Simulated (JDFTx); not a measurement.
A run of JDFTx 1.7.0 (patched build) is set up as follows.

The input TaS2.in:

```
include TaS2.lattice
coords-type Lattice
include TaS2.ionpos

ion-species pseudo/S.upf
ion-species pseudo/Ta.upf
elec-cutoff 29
elec-ex-corr gga-PBE
van-der-waals D3
kpoint-folding 9 9 1
elec-smearing Fermi 0.0018374661
elec-n-bands 33
electronic-SCF nIterations 100 energyDiffThreshold 1e-08
electronic-minimize nIterations 30 energyDiffThreshold 1e-7
coulomb-interaction Slab 001
coulomb-truncation-embed 0.000000 0.000000 0.500000
electric-field 0 0 0.00194469
converge-empty-states yes
forces-output-coords Cartesian

dump-name run.$VAR
dump End Ecomponents EigStats BandEigs Kpoints Forces Dipole ElecDensity Dtot KEdensity
```

The input TaS2.lattice:

```
lattice \
    6.3305865249    -3.1652932624     0.0000000000 \
    0.0000000000     5.4824487514     0.0000000000 \
    0.0000000000     0.0000000000    44.9565845048
```

Contents of TaS2.ionpos:

```
ion S      0.6666666667     0.3333333334     0.3152585120 0
ion S      0.3333333333     0.6666666666     0.4384195040 0
ion S      0.6666666667     0.3333333334     0.5615804960 1
ion S      0.3333333333     0.6666666666     0.6847414880 1
ion Ta     0.0000000000     0.0000000000     0.3768390080 0
ion Ta     0.0000000000     0.0000000000     0.6231609920 1
```

Potentials or basis: PseudoDojo-SR-PBE-0.5-standard with smoothed tails.

Command:

```console
$ jdftx -c 1 -i TaS2.in -o TaS2.out
```

(1) Estimate the Loewdin charges.

(2) What does it give for the band gap on the k mesh?

(3) Estimate the largest force.

Results:

(1) S -0.17; Ta +0.54, +0.53 e.

(2) none (metal or under the smearing width).

(3) 1.356 eV/Å.

Caveat: forces may be off by hundredths of an eV/Å; the slab's dipole is good to some per cent.

Time and hardware: the JDFTx run behind this (6 atoms in its input) took 6 min of wall time on one thread of Arm Neoverse V2. The host was shared, so the time is rough.
